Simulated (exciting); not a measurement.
Ti2O: single point with PBE

The system is Ti2O.

```
Ti O
1.0
     2.91940    0.00000    0.00000
    -1.45970    2.52827    0.00000
     0.00000    0.00000    4.71300
Ti O
2 1
Cartesian
  0.0000 1.6855 3.3993
  1.4597 0.8428 1.3137
  0.0000 0.0000 0.0000
```

| Quantity | Value |
| --- | --- |
| Program | exciting sodium |
| Task | single point |
| Functional | PBE |
| Potentials or basis | all-electron LAPW+lo, shipped species files, valence relativity iora* |
| rgkmax | 7.5 |
| k mesh | 10 × 10 × 6 |
| Occupations | fermi-dirac, width 0.05 eV |
| Spin | no spin polarisation |

| Item | Value |
| --- | --- |
| Largest force | 1.102 eV/Å |
| Band gap on the k mesh | none (metal or under the smearing width) |
| All electrons inside the program's atomic spheres | Ti 19.57; O 6.72 (radii Ti 2.0, O 1.45 bohr) |

Forces in eV/Å, atoms in the order of the input:
```
Ti   0.000  0.000  1.102
Ti   0.000  0.000 -1.102
O    0.000  0.000  0.000
```

Levels at points of the mesh, in eV from the Fermi level:
| k point | band 12 | band 13 | band 14 | band 15 | band 16 | band 17 | band 18 | band 19 |
| --- | --- | --- | --- | --- | --- | --- | --- | --- |
| (0.00, 0.00, 0.00) | -5.76 | -3.71 | -0.44 | 0.38 | 0.46 | 0.46 | 0.94 | 0.94 |
| (0.50, 0.00, 0.00) | -6.29 | -2.82 | -1.39 | -0.47 | 1.25 | 1.69 | 2.99 | 3.08 |
| (0.00, 0.00, 0.50) | -5.85 | -2.01 | -1.60 | 0.10 | 0.10 | 1.42 | 1.98 | 1.98 |
| (0.50, 0.00, 0.50) | -6.18 | -1.60 | -1.42 | -0.64 | -0.40 | 0.82 | 2.96 | 3.08 |

It took 13 min on 1 thread of Arm Neoverse V1 (shared host), peak memory 0.16 GiB.

Caveat: the log's total energy holds no entropy term; the free energy is that total less TS from the occupations; semilocal functionals often make such compounds metallic where correlation or magnetic order opens a gap, which also shifts bond lengths; forces of over 1 eV/Å show positions far from the minimum, so gaps and moduli don't describe the material at rest.
